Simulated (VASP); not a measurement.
Set up this calculation in VASP 6.6.1, as the native input.

- Task: single point
- Functional: PBE
- Potentials or basis: VASP PAW PBE potentials, release 64 (Al, Pt)
- Cutoff: 520 eV
- k mesh: 4 × 4 × 4
- Occupations: gaussian, width 0.1 eV
- Spin: no spin polarisation
- Dipole correction: no
- Further INCAR settings: ALGO = Normal; EDIFF = 1e-06; NBANDS = 43

The structure of AlPt3 lies in POSCAR:

```
AlPt3
1.0
   -2.7644060000      2.7644060000      3.9532020000
    2.7644060000     -2.7644060000      3.9532020000
    2.7644060000      2.7644060000     -3.9532020000
Al Pt
2 6
Direct
    0.7500000000      0.2500000000      0.5000000000
    0.2500000000      0.7500000000      0.5000000000
    0.7500000000      0.7500000000      0.0000000000
    0.2500000000      0.2500000000      0.0000000000
    0.2201360000      0.7201360000      0.9402720000
    0.7798640000      0.2798640000      0.0597280000
    0.7201360000      0.7798640000      0.5000000000
    0.2798640000      0.2201360000      0.5000000000
```

The cell comes from a database or a generator and needn't be the stable form of this composition.

The input as run:

INCAR

```
  PREC = Accurate
  ENCUT = 520
  EDIFF = 1E-6
  ISMEAR = 0
  SIGMA = 0.1
  LREAL = F
  LASPH = T
  NELM = 100
  ALGO = Normal
  ISIF = 2
  LWAVE = F
  LCHARG = F
  GGA = PE
  NBANDS = 43
```

KPOINTS

```
Automatic mesh
0
Gamma
  4 4 4
```

Potentials or basis: VASP PAW PBE potentials, release 64 (Al, Pt).

Launch:

```console
$ cat potpaw_PBE.64/Al/POTCAR potpaw_PBE.64/Pt/POTCAR > POTCAR
$ mpirun -np 1 vasp_std > vasp.out
```

It gave:

The pressure is -0.9 GPa and the largest force is 0.089 eV/Å. The band gap on the k mesh is none (metal or under the smearing width).

Caveat: the k mesh is coarse (spacing up to 0.40 Å⁻¹), so the values aren't converged.

Wall time 46 s on 1 thread of Intel(R) Xeon(R) 6975P-C (Granite Rapids) (shared host), peak memory 0.27 GiB.
